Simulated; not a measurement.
Theory: DFT PBE, scalar-relativistic, plane waves, PAW.

Plane waves to 420 eV, a k mesh through Γ of 10×10×12 on the computed 4-atom cell and Gaussian smearing (0.10 eV); no spin polarisation.

Structure with the computed forces (eV/Å) in the last three columns:

```xyz
4
Lattice="2.3231 -5.2337 0.0000 2.3231 5.2337 0.0000 0.0000 0.0000 3.8233" Properties=species:S:1:pos:R:3:forces:R:3 pbc="T T T" pressure_GPa=-4.99
Y     2.3231    3.7249    0.9558    0.0000    0.5020    0.0000
Y     2.3231   -3.7249    2.8675    0.0000   -0.5020    0.0000
Si    2.3231    0.8109    0.9558    0.0000   -0.1470    0.0000
Si    2.3231   -0.8109    2.8675    0.0000    0.1470    0.0000
```

Stress tensor (GPa, compression positive):

```
-10.70   0.00   0.00
  0.00  -0.64   0.00
  0.00   0.00  -3.65
```

Timing: the PBE single point behind this (4 atoms in its input) needed 51 s of wall time on one thread (processor not recorded). The program was a development build.
